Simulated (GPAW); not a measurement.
# Nb (Im-3m) in GPAW: notebook, part 2 of 2

GPAW 26.7.0. Earlier steps stand in the parts before.

### Step 5. Equation of state, LDA

File run.py:

```python
from ase.eos import EquationOfState
from ase.io import Trajectory
from ase.spacegroup import crystal
from ase.units import GPa
from gpaw import GPAW, PW, setup_paths

setup_paths.insert(0, '.')

# Nb 2a
atoms = crystal(['Nb'],
                basis=[[0.0, 0.0, 0.0]],
                spacegroup=229, setting=1,  # Im-3m
                cellpar=[3.3279, 3.3279, 3.3279, 90.0, 90.0, 90.0],
                primitive_cell=True)

traj = Trajectory('eos.traj', 'w')
volumes, energies = [], []
for x in [0.94, 0.96, 0.98, 1.0, 1.02, 1.04, 1.06]:
    a = atoms.copy()
    a.set_cell(atoms.cell * x**(1 / 3), scale_atoms=True)
    calc = GPAW(mode=PW(600),
                xc='LDA',
                kpts={'size': (11, 11, 11), 'gamma': True},
                occupations={'name': 'fermi-dirac', 'width': 0.05},
                setups={'Nb': 'jth'},
                nbands=-9,
                convergence={'density': 1e-05, 'energy': 1e-05},
                maxiter=150,
                txt=f'eos-{x:.2f}.txt')
    a.calc = calc
    energies.append(a.get_potential_energy(force_consistent=True))
    volumes.append(a.get_volume())
    p = -a.get_stress()[:3].mean() / GPa
    calc.write(f'eos-{x:.2f}.gpw')
    traj.write(a)
    print(f'{x:.2f} {volumes[-1]:10.4f} A^3 {energies[-1]:14.6f} eV {p:9.3f} GPa', flush=True)

v0, e0, B = EquationOfState(volumes, energies, eos='birchmurnaghan').fit()
print(f'V0 = {v0:.4f} A^3, E0 = {e0:.6f} eV, B0 = {B / GPa:.2f} GPa')
```

Potentials or basis: JTH PAW 2.0, LDA, pw.

Command:

```bash
$ OMP_NUM_THREADS=1 python run.py
```

Output:

```text
__  _  _
 | _ |_)|_||  |
 |__||  | ||/\| - 26.7.0

Input parameters:
  mode=PW(ecut=600.0),
  convergence={'density': 1e-05, 'energy': 1e-05},
  kpts=MonkhorstPack(size=(11, 11, 11), gamma=True),
  maxiter=150,
  nbands=-9,
  occupations=Occupations(name='fermi-dirac', width=0.05),
  setups={'Nb': 'jth'},
  xc=XC(name='LDA')

Diagonalizing LCAO Hamiltonian
Converting LCAO to pw mode

       Nb

Atoms  # Å, Bohr magnetons
|   | symbol |        x |        y |        z |    initial magnetic moments |
|---|--------|----------|----------|----------|-----------------------------|
| 0 |     Nb | 0.000000 | 0.000000 | 0.000000 | ( 0.0000,  0.0000,  0.0000) |

Unit cell  # Å
| periodic |         x |         y |         z |  lengths |     angles |
|----------|-----------|-----------|-----------|----------|------------|
|      yes | -1.629982 |  1.629982 |  1.629982 | 2.823212 | 109.471221 |
|      yes |  1.629982 | -1.629982 |  1.629982 | 2.823212 | 109.471221 |
|      yes |  1.629982 |  1.629982 | -1.629982 | 2.823212 | 109.471221 |

Number of symmetries: 48
Symmetry operations  # r_c * U_cc + t_c -> r_c
|    | kind |            matrix            |
|----|------|------------------------------|
|  0 |  σ   |  1, 1, 1,  0, 0,-1,  0,-1, 0 |
|  1 |  C4  |  1, 1, 1,  0, 0,-1, -1, 0, 0 |
|  2 |  C2  |  1, 1, 1,  0,-1, 0,  0, 0,-1 |
|  3 |  S6  |  1, 1, 1,  0,-1, 0, -1, 0, 0 |
|  4 |  S6  |  1, 1, 1, -1, 0, 0,  0, 0,-1 |
|  5 |  C4  |  1, 1, 1, -1, 0, 0,  0,-1, 0 |
|  6 |  E   |  1, 0, 0,  0, 1, 0,  0, 0, 1 |
|  7 |  σ   |  1, 0, 0,  0, 1, 0, -1,-1,-1 |
|  8 |  σ   |  1, 0, 0,  0, 0, 1,  0, 1, 0 |
|  9 |  C3  |  1, 0, 0,  0, 0, 1, -1,-1,-1 |
| 10 |  C3  |  1, 0, 0, -1,-1,-1,  0, 1, 0 |
| 11 |  σ   |  1, 0, 0, -1,-1,-1,  0, 0, 1 |
| 12 |  σ   |  0, 1, 0,  1, 0, 0,  0, 0, 1 |
| 13 |  C2  |  0, 1, 0,  1, 0, 0, -1,-1,-1 |
| 14 |  C3  |  0, 1, 0,  0, 0, 1,  1, 0, 0 |
| 15 |  S4  |  0, 1, 0,  0, 0, 1, -1,-1,-1 |
| 16 |  S4  |  0, 1, 0, -1,-1,-1,  1, 0, 0 |
| 17 |  C3  |  0, 1, 0, -1,-1,-1,  0, 0, 1 |
| 18 |  C3  |  0, 0, 1,  1, 0, 0,  0, 1, 0 |
| 19 |  S4  |  0, 0, 1,  1, 0, 0, -1,-1,-1 |
| 20 |  σ   |  0, 0, 1,  0, 1, 0,  1, 0, 0 |
| 21 |  C3  |  0, 0, 1,  0, 1, 0, -1,-1,-1 |
| 22 |  C2  |  0, 0, 1, -1,-1,-1,  1, 0, 0 |
| 23 |  S4  |  0, 0, 1, -1,-1,-1,  0, 1, 0 |
| 24 |  C4  |  0, 0,-1,  1, 1, 1,  0,-1, 0 |
| 25 |  σ   |  0, 0,-1,  1, 1, 1, -1, 0, 0 |
| 26 |  S6  |  0, 0,-1,  0,-1, 0,  1, 1, 1 |
| 27 |  C2  |  0, 0,-1,  0,-1, 0, -1, 0, 0 |
| 28 |  C4  |  0, 0,-1, -1, 0, 0,  1, 1, 1 |
| 29 |  S6  |  0, 0,-1, -1, 0, 0,  0,-1, 0 |
| 30 |  S6  |  0,-1, 0,  1, 1, 1,  0, 0,-1 |
| 31 |  C4  |  0,-1, 0,  1, 1, 1, -1, 0, 0 |
| 32 |  C4  |  0,-1, 0,  0, 0,-1,  1, 1, 1 |
| 33 |  S6  |  0,-1, 0,  0, 0,-1, -1, 0, 0 |
| 34 |  σ   |  0,-1, 0, -1, 0, 0,  1, 1, 1 |
| 35 |  C2  |  0,-1, 0, -1, 0, 0,  0, 0,-1 |
[... 68 lines left out ...]
      rc: 1.01  # [Å]
      lmax: 2
    cutoffs:
      filter: 1.18  # [Å]
      core: 1.52  # [Å]
    projectors
    | kind |    occ | energy [eV] | rcut [Å] |
    |------|--------|-------------|----------|
    |   4s |  2.000 |     -58.464 |    0.953 |
    |   5s |  1.000 |      -4.195 |    0.953 |
    |   4p |  6.000 |     -34.611 |    1.065 |
    |   5p |  0.000 |      -1.221 |    1.065 |
    |   4d |  4.000 |      -3.208 |    1.168 |
    |    d |        |       4.082 |    1.168 |

    Using partial waves for Nb as LCAO basis

Reference energy: -103826.296022  # eV

eigensolver:
  PPCG
  Converge bands: occupied
  niter=2

density mixing:
  MSR1-Mixer
  Pratt-step length: 0.05
  Maximum mixing coefficient: 0.75
  Old densities: 10
  SVD Regularization: 0.005
  Good broyden scale: 1.0
  Trust region scale: 1.0
  Backstep threshold: 4.0
  History deletion threshold: 6.0
  Fourier metric: weight=20.0, sigma=0.015

occupation numbers:
  Fermi-Dirac:
    width: 0.0500  # eV

poisson solver:
  ecut: 4800.0  # eV

xc functional:
  name: None

convergence criteria:
[... 6 lines left out ...]
|iter     | |      energy | eigst |  dens |
|---------|-|-------------|-------|-------|
|iter:   1| |  -11.894086 | -0.05 |       |
|iter:   2| |  -11.777294 | -2.27 | -1.02 |
|iter:   3| |  -11.198448 | -1.30 | -1.06 |
|iter:   4| |  -11.194711 | -3.19 | -1.81 |
|iter:   5| |  -11.194330 | -3.94 | -2.19 |
|iter:   6| |  -11.194333 | -6.01 | -3.42 |
|iter:   7| |  -11.194334c| -7.31 | -3.85 |
|iter:   8| |  -11.194334c| -8.19c| -5.12c|

Converged in 8 steps
Energy contributions relative to reference atoms: (reference = -103826.296022)

Energy contributions:
  Kinetic:          10.041672
  Coulomb:         -13.307344
  Zero:             -0.036442
  External:          0.000000
  Xc:               -7.884256
  Entropy:          -0.015927
  Spinorbit:         0.000000
  ----------------------------
  Free energy:     -11.202297
  Extrapolated:    -11.194334

dipole moment: (-10.233287, -10.233287, -10.233287)  # |e|*Ang

Fermi level: 12.310
Eigenvalues  # (at kpt = [0.000, 0.000, 0.000])
| band index |      eig [eV] | occ [0-2] |
|------------|---------------|-----------|
|          0 |       -41.830 |     2.000 |
|          1 |       -17.091 |     2.000 |
|          2 |       -17.091 |     2.000 |
|          3 |       -17.091 |     2.000 |
|          4 |         6.363 |     2.000 |
|          5 |        12.681 |     0.001 |
|          6 |        12.681 |     0.001 |
|          7 |        12.681 |     0.001 |
|          8 |        15.708 |     0.000 |
|          9 |        15.708 |     0.000 |
|         10 |        26.661 |     0.000 |
|         11 |        26.661 |     0.000 |
|         12 |        26.661 |     0.000 |
|        ... |               |           |
|         14 |        38.116 |     0.000 |

No gap
No difference between direct/indirect transitions

Stress tensor  # eV/Ang^3
|         x |         y |         z |
|-----------|-----------|-----------|
|  0.012358 | -0.000000 |  0.000000 |
| -0.000000 |  0.012358 | -0.000000 |
|  0.000000 | -0.000000 |  0.012358 |

# Writing to eos-0.94.gpw (mode='')
```

stdout:

```text
0.94    17.3224 A^3     -11.202297 eV    -1.980 GPa
0.96    17.6910 A^3     -11.194582 eV    -5.631 GPa
0.98    18.0595 A^3     -11.178895 eV    -9.033 GPa
1.00    18.4281 A^3     -11.155485 eV   -12.118 GPa
1.02    18.7967 A^3     -11.125326 eV   -14.925 GPa
1.04    19.1652 A^3     -11.089080 eV   -17.518 GPa
1.06    19.5338 A^3     -11.046992 eV   -19.820 GPa
<dir> UserWarning: The minimum volume of your fit is not in your volumes.  You may not have a minimum in your dataset!
  warnings.warn(
V0 = 17.1896 A^3, E0 = -11.202878 eV, B0 = 188.07 GPa
```

eos-0.98.txt:

```text
SCF iterations
|iter     | |      energy | eigst |  dens |
|---------|-|-------------|-------|-------|
|iter:   1| |  -11.916613 | -0.11 |       |
|iter:   2| |  -11.791233 | -2.29 | -1.00 |
|iter:   3| |  -11.175966 | -1.26 | -1.04 |
|iter:   4| |  -11.171712 | -3.21 | -1.79 |
|iter:   5| |  -11.171138 | -3.91 | -2.17 |
[... 36 lines left out ...]
|         11 |        25.926 |     0.000 |
|         12 |        25.926 |     0.000 |
|        ... |               |           |
|         14 |        36.847 |     0.000 |

No gap
No difference between direct/indirect transitions

Stress tensor  # eV/Ang^3
|        x |         y |         z |
|----------|-----------|-----------|
| 0.056382 |  0.000000 |  0.000000 |
| 0.000000 |  0.056382 | -0.000000 |
| 0.000000 | -0.000000 |  0.056382 |

# Writing to eos-0.98.gpw (mode='')
```

Results:

```
Equilibrium volume : 17.19 Å³/atom (rough: see the caveat)
Bulk modulus       : 188 GPa (rough)
```

Energy against volume, from the lowest point:
```
volume (Å³/atom)  energy (meV/atom)
          17.322               0.00
          17.691               7.72
          18.060              23.40
          18.428              46.81
          18.797              76.97
          19.165             113.22
          19.534             155.30
```

Caveat: the minimum lies near or beyond the end of the volumes run; the program truncates these outside data sets.

### Step 6. Equation of state, PBE+D3(BJ)

Changes to run.py since step 5:

```diff
@@ -1 +1,2 @@
+from ase.calculators.mixing import SumCalculator
 from ase.eos import EquationOfState
@@ -4,5 +5,4 @@
 from ase.units import GPa
-from gpaw import GPAW, PW, setup_paths
-
-setup_paths.insert(0, '.')
+from dftd3.ase import DFTD3
+from gpaw import GPAW, PW
 
@@ -21,7 +21,6 @@
     calc = GPAW(mode=PW(600),
-                xc='LDA',
+                xc='PBE',
                 kpts={'size': (11, 11, 11), 'gamma': True},
                 occupations={'name': 'fermi-dirac', 'width': 0.05},
-                setups={'Nb': 'jth'},
-                nbands=-9,
+                nbands=15,
                 convergence={'density': 1e-05, 'energy': 1e-05},
@@ -29,4 +28,4 @@
                 txt=f'eos-{x:.2f}.txt')
-    a.calc = calc
-    energies.append(a.get_potential_energy(force_consistent=True))
+    a.calc = SumCalculator([calc, DFTD3(method='pbe', damping='d3bj')])
+    energies.append(a.get_potential_energy())
     volumes.append(a.get_volume())
```

Potentials or basis: GPAW PAW data sets (gpaw-data 1.2.1), pw.

Command:

```bash
$ OMP_NUM_THREADS=1 python run.py
```

Output:

```text
__  _  _
 | _ |_)|_||  |
 |__||  | ||/\| - 26.7.0

Input parameters:
  mode=PW(ecut=600.0),
  convergence={'density': 1e-05, 'energy': 1e-05},
  kpts=MonkhorstPack(size=(11, 11, 11), gamma=True),
  maxiter=150,
  nbands=15,
  occupations=Occupations(name='fermi-dirac', width=0.05),
  xc=XC(name='PBE')

Diagonalizing LCAO Hamiltonian
Converting LCAO to pw mode

       Nb

Atoms  # Å, Bohr magnetons
|   | symbol |        x |        y |        z |    initial magnetic moments |
|---|--------|----------|----------|----------|-----------------------------|
| 0 |     Nb | 0.000000 | 0.000000 | 0.000000 | ( 0.0000,  0.0000,  0.0000) |

Unit cell  # Å
| periodic |         x |         y |         z |  lengths |     angles |
|----------|-----------|-----------|-----------|----------|------------|
|      yes | -1.629982 |  1.629982 |  1.629982 | 2.823212 | 109.471221 |
|      yes |  1.629982 | -1.629982 |  1.629982 | 2.823212 | 109.471221 |
|      yes |  1.629982 |  1.629982 | -1.629982 | 2.823212 | 109.471221 |

Number of symmetries: 48
Symmetry operations  # r_c * U_cc + t_c -> r_c
|    | kind |            matrix            |
|----|------|------------------------------|
|  0 |  σ   |  1, 1, 1,  0, 0,-1,  0,-1, 0 |
|  1 |  C4  |  1, 1, 1,  0, 0,-1, -1, 0, 0 |
|  2 |  C2  |  1, 1, 1,  0,-1, 0,  0, 0,-1 |
|  3 |  S6  |  1, 1, 1,  0,-1, 0, -1, 0, 0 |
|  4 |  S6  |  1, 1, 1, -1, 0, 0,  0, 0,-1 |
|  5 |  C4  |  1, 1, 1, -1, 0, 0,  0,-1, 0 |
|  6 |  E   |  1, 0, 0,  0, 1, 0,  0, 0, 1 |
|  7 |  σ   |  1, 0, 0,  0, 1, 0, -1,-1,-1 |
|  8 |  σ   |  1, 0, 0,  0, 0, 1,  0, 1, 0 |
|  9 |  C3  |  1, 0, 0,  0, 0, 1, -1,-1,-1 |
| 10 |  C3  |  1, 0, 0, -1,-1,-1,  0, 1, 0 |
| 11 |  σ   |  1, 0, 0, -1,-1,-1,  0, 0, 1 |
| 12 |  σ   |  0, 1, 0,  1, 0, 0,  0, 0, 1 |
| 13 |  C2  |  0, 1, 0,  1, 0, 0, -1,-1,-1 |
| 14 |  C3  |  0, 1, 0,  0, 0, 1,  1, 0, 0 |
| 15 |  S4  |  0, 1, 0,  0, 0, 1, -1,-1,-1 |
| 16 |  S4  |  0, 1, 0, -1,-1,-1,  1, 0, 0 |
| 17 |  C3  |  0, 1, 0, -1,-1,-1,  0, 0, 1 |
| 18 |  C3  |  0, 0, 1,  1, 0, 0,  0, 1, 0 |
| 19 |  S4  |  0, 0, 1,  1, 0, 0, -1,-1,-1 |
| 20 |  σ   |  0, 0, 1,  0, 1, 0,  1, 0, 0 |
| 21 |  C3  |  0, 0, 1,  0, 1, 0, -1,-1,-1 |
| 22 |  C2  |  0, 0, 1, -1,-1,-1,  1, 0, 0 |
| 23 |  S4  |  0, 0, 1, -1,-1,-1,  0, 1, 0 |
| 24 |  C4  |  0, 0,-1,  1, 1, 1,  0,-1, 0 |
| 25 |  σ   |  0, 0,-1,  1, 1, 1, -1, 0, 0 |
| 26 |  S6  |  0, 0,-1,  0,-1, 0,  1, 1, 1 |
| 27 |  C2  |  0, 0,-1,  0,-1, 0, -1, 0, 0 |
| 28 |  C4  |  0, 0,-1, -1, 0, 0,  1, 1, 1 |
| 29 |  S6  |  0, 0,-1, -1, 0, 0,  0,-1, 0 |
| 30 |  S6  |  0,-1, 0,  1, 1, 1,  0, 0,-1 |
| 31 |  C4  |  0,-1, 0,  1, 1, 1, -1, 0, 0 |
| 32 |  C4  |  0,-1, 0,  0, 0,-1,  1, 1, 1 |
[... 78 lines left out ...]
    |------|--------|-------------|----------|
    |   4s |  2.000 |     -58.361 |    1.323 |
    |   5s |  1.000 |      -3.980 |    1.323 |
    |   4p |  6.000 |     -34.526 |    1.323 |
    |   5p |  0.000 |      -1.111 |    1.323 |
    |   4d |  4.000 |      -3.041 |    1.244 |
    |    d |        |      24.171 |    1.244 |

    Using partial waves for Nb as LCAO basis

Reference energy: -103906.147789  # eV

eigensolver:
  PPCG
  Converge bands: occupied
  niter=2

density mixing:
  MSR1-Mixer
  Pratt-step length: 0.05
  Maximum mixing coefficient: 0.75
  Old densities: 10
  SVD Regularization: 0.005
  Good broyden scale: 1.0
  Trust region scale: 1.0
  Backstep threshold: 4.0
  History deletion threshold: 6.0
  Fourier metric: weight=20.0, sigma=0.015

occupation numbers:
  Fermi-Dirac:
    width: 0.0500  # eV

poisson solver:
  ecut: 4800.0  # eV

xc functional:
  name: PBE with 2 nearest neighbor stencil

convergence criteria:
- Maximum integral of absolute [dens]ity change: 1e-05 electrons / valence electron
- Maximum [total energy] change in last 3 cyles: 1e-05 eV / valence electron
- Maximum integral of absolute [eigenst]ate change: 4e-08 eV^2 / valence electron
maximum number of iterations: 150

SCF iterations
|iter     | |      energy | eigst |  dens |
|---------|-|-------------|-------|-------|
|iter:   1| |  -10.911111 | +0.02 |       |
|iter:   2| |  -10.811219 | -2.67 | -1.03 |
|iter:   3| |  -10.324610 | -1.58 | -1.07 |
|iter:   4| |  -10.324531 | -3.12 | -1.82 |
|iter:   5| |  -10.325348 | -4.25 | -2.17 |
|iter:   6| |  -10.325351 | -6.10 | -3.48 |
|iter:   7| |  -10.325353c| -7.16 | -3.94 |
|iter:   8| |  -10.325353c| -8.48c| -5.12c|

Converged in 8 steps
Energy contributions relative to reference atoms: (reference = -103906.147789)

Energy contributions:
  Kinetic:           2.153104
  Coulomb:          -5.963864
  Zero:             -0.043793
  External:          0.000000
  Xc:               -6.462949
  Entropy:          -0.015702
  Spinorbit:         0.000000
  ----------------------------
  Free energy:     -10.333204
  Extrapolated:    -10.325353

dipole moment: (-5.962549, -5.962549, -5.962549)  # |e|*Ang

Fermi level: 11.864
Eigenvalues  # (at kpt = [0.000, 0.000, 0.000])
| band index |      eig [eV] | occ [0-2] |
|------------|---------------|-----------|
|          0 |       -42.421 |     2.000 |
|          1 |       -17.683 |     2.000 |
|          2 |       -17.683 |     2.000 |
|          3 |       -17.683 |     2.000 |
|          4 |         5.944 |     2.000 |
|          5 |        12.258 |     0.001 |
|          6 |        12.258 |     0.001 |
|          7 |        12.258 |     0.001 |
|          8 |        15.280 |     0.000 |
|          9 |        15.280 |     0.000 |
|         10 |        26.455 |     0.000 |
|         11 |        26.455 |     0.000 |
|         12 |        26.455 |     0.000 |
|        ... |               |           |
|         14 |        37.419 |     0.000 |

No gap
No difference between direct/indirect transitions

Stress tensor  # eV/Ang^3
|         x |         y |         z |
|-----------|-----------|-----------|
| -0.052373 |  0.000000 | -0.000000 |
|  0.000000 | -0.052373 |  0.000000 |
| -0.000000 |  0.000000 | -0.052373 |

# Writing to eos-0.94.gpw (mode='')
```

eos-0.98.txt:

```text
SCF iterations
|iter     | |      energy | eigst |  dens |
|---------|-|-------------|-------|-------|
|iter:   1| |  -10.966440 | -0.00 |       |
|iter:   2| |  -10.860357 | -2.65 | -1.02 |
|iter:   3| |  -10.345771 | -1.54 | -1.05 |
|iter:   4| |  -10.345671 | -3.10 | -1.81 |
|iter:   5| |  -10.346436 | -4.19 | -2.15 |
[... 36 lines left out ...]
|         11 |        25.724 |     0.000 |
|         12 |        25.724 |     0.000 |
|        ... |               |           |
|         14 |        36.184 |     0.000 |

No gap
No difference between direct/indirect transitions

Stress tensor  # eV/Ang^3
|         x |         y |         z |
|-----------|-----------|-----------|
| -0.004235 |  0.000000 |  0.000000 |
|  0.000000 | -0.004235 | -0.000000 |
|  0.000000 | -0.000000 | -0.004235 |

# Writing to eos-0.98.gpw (mode='')
```

What came out:

```yaml
Equilibrium_volume: 17.43 Å³/atom
Bulk_modulus: 182 GPa
Pressure_derivative_of_the_bulk_modulus: 3.4
```

Energy against volume, from the lowest point:
| volume (Å³/atom) | energy (meV/atom) |
| --- | --- |
| 17.322 | 0.00 |
| 17.691 | 1.87 |
| 18.060 | 11.99 |
| 18.428 | 29.63 |
| 18.797 | 54.17 |
| 19.165 | 84.98 |
| 19.534 | 121.43 |

### Step 7. Summary

| task | level | potentials or basis | spin | U | band path | band points | spin axis theta (degrees) | spin axis phi (degrees) | soc after scf | pressure (GPa) |
| --- | --- | --- | --- | --- | --- | --- | --- | --- | --- | --- |
| band structure | PBE+U | GPAW PAW data sets (gpaw-data 1.2.1), pw | off | Nb d U = 2 eV | GHNGPH,PN | 100 | - | - | - | 1.0 |
| band structure | PBE | GPAW PAW data sets (gpaw-data 1.2.1), pw | SOC, no magnetisation | - | GHNGPH,PN | 60 | 0 | 0 | second variation | -2.7 |
| band structure | AM05 | PAW data sets generated in the run's folder for this functional, pw | SOC, no magnetisation | - | GHNGPH,PN | 60 | 0 | 0 | second variation | -8.9 |
| equation of state | LDA | JTH PAW 2.0, LDA, pw | off | - | - | - | - | - | - | - |
| equation of state | PBE+D3(BJ) | GPAW PAW data sets (gpaw-data 1.2.1), pw | off | - | - | - | - | - | - | - |

Alike in all rows: cell as given; k mesh 11 × 11 × 11; cutoff (eV) 600; smearing fermi-dirac 0.05 eV.

Caveats: spin-orbit coupling was added after a scalar SCF, so levels and gaps hold it while energy, forces, pressure and moments don't (some runs); this program's spin-orbit splittings come out too wide for heavy elements (some runs); U without spin polarisation on a metal has little footing (some runs); the U is typed as a test and isn't derived for this compound (some runs); the minimum lies near or beyond the end of the volumes run (some runs); the program truncates these outside data sets (some runs).

Absolute energies hang on the potentials; compare differences alone.

### Step 8. How close it comes

Step 6. Against the measured bulk modulus of Nb, 169 GPa (quoted in “Pressure effects on the electronic structure and superconductivity of (TaNb)0.67(HfZrTi)0.33 high entropy alloy”, 2019, arxiv:1910.08312), the calculated 182 GPa is off by +7.5 %. The fit is for a static lattice scaled at fixed shape and fixed fractional positions.
